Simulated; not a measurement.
**ZnCdTe2 under changes of volume**

One of the cells (32.924 Å³/atom); the others are scaled copies at fixed shape and fractional positions:

```
CELL_PARAMETERS angstrom
2.26663 1.30864 7.39990
-2.26663 1.30864 7.39990
0.00000 -2.61728 7.39990
ATOMIC_POSITIONS crystal
Te 0.61993 0.61993 0.61993
Te 0.12967 0.12967 0.12967
Cd 0.00061 0.00061 0.00061
Zn 0.49979 0.49979 0.49979
```

The cell comes from a database or a generator and needn't be the stable form of this composition.

```yaml
Program: an electronic-structure code
Functional: PBE
Potentials_or_basis: built-in PAW
Cutoff: "420 eV (not typed: the program's choice for these potentials)"
k_mesh: 7 × 7 × 7
Occupations: fermi-dirac, width 0.05 eV
Spin: no spin polarisation
```

```tsv
volume (Å³/atom)	energy over the lowest point (meV/atom)	pressure (GPa)	gap on the mesh (eV)	largest force (eV/Å)
30.949	14.62	2.6	0.86	0.142
31.607	5.93	1.6	0.78	0.118
32.266	?	?	?	?
32.924	0.00	-0.1	0.65	0.075
33.583	1.94	-0.8	0.58	0.056
34.241	6.69	-1.5	0.52	0.044
34.900	13.95	-2.0	0.46	0.053
```

What does the run at 32.266 Å³/atom give?

Energy over the lowest point 1.20 meV/atom; pressure 0.7 GPa; gap on the mesh 0.71 eV; largest force 0.095 eV/Å.

Worked out: A Birch-Murnaghan fit of order 3 (a polynomial in V^(-2/3)) to the other rows has its minimum at 32.83 Å³/atom with B0 = V·E''(V) = 39 GPa and B' = 4.7 at fixed shape and positions, which overstates the stiffness. It gives 1.20 meV/atom at 32.266 Å³/atom, against the run's 1.20, and -dE/dV = 0.7 GPa, against 0.7. A straight line through the other rows of the gap, of slope -3.31 eV per unit of ln V (its deformation potential), gives 0.72 eV, against the run's 0.71.

Energies are extrapolated to zero smearing.

Caveats: odd divisions of the mesh miss points on the zone boundary, where band edges often lie, so the gap on the mesh can be too wide; spin-orbit coupling is left out, which moves the levels of the heavy elements.

A mesh can miss the band edges.

Run times: 7 timed runs behind this (PBE single point; inputs of 4 atoms) took 6.5 to 11 s of wall time each (median 7.7 s), on 2 threads of Intel Xeon Platinum 8488C (Sapphire Rapids). Launch command: `dft run input.yaml --threads 2 --pin off --max-ram 5120MiB --backend cpu --events-out ev --progress --plain --runs-dir out`. The hosts were shared, so the times are rough. The program was a development build.
